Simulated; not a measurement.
CeGe2Au2:

```
Au Ce Ge
1.0
    -2.22387    2.22387    5.19781
     2.22387   -2.22387    5.19781
     2.22387    2.22387   -5.19781
Au Ce Ge
2 1 2
Direct
  0.25000 0.75000 0.50000
  0.75000 0.25000 0.50000
  0.00000 0.00000 0.00000
  0.38248 0.38248 0.00000
  0.61752 0.61752 0.00000
```

The cell is a database's computed one.

Alike in all runs: program unnamed; functional PBEsol; potentials or basis built-in PAW; cutoff 420 eV (not typed: the program's choice for these potentials); k mesh 8 × 8 × 8; occupations fermi-dirac, width 0.05 eV.

The same cell was started in several ways:

```tsv
start	free energy over the lowest (meV/atom)	net moment (μB)	site or absolute moments (μB)	gap
no spin polarisation	6.1	-	-	none (metal or under the smearing width)
collinear spin, ferromagnetic start of up to 1 μB	0.0	0.81	Au -0.01; Ce +0.80; Ge -0.01	none (metal or under the smearing width)
collinear spin, random start of up to 0.68 μB	0.0	-0.81	Au +0.01; Ce -0.80; Ge +0.01	none (metal or under the smearing width)
collinear spin, ferromagnetic start of up to 2.5 μB	0.0	0.81	Au -0.01; Ce +0.80; Ge -0.01	none (metal or under the smearing width)
```

Allowing spin polarisation gains 6 meV/atom. A still lower state may exist.

Caveats: without U or exact exchange the f levels are misplaced, which can close gaps and shift moments and volumes; the magnetic or orbital state may not be the lowest (some runs).

Cost: 4 timed runs behind this (PBEsol single point; inputs of 5 atoms) needed 23 to 75 s of wall time each, on one thread of Intel Xeon at 2.3 GHz. Launch command: `dft run input.yaml --threads 1 --pin off --max-ram 3584MiB --backend cpu --events-out ev --progress --plain --runs-dir out`. The hosts were shared, and the program was a development build.
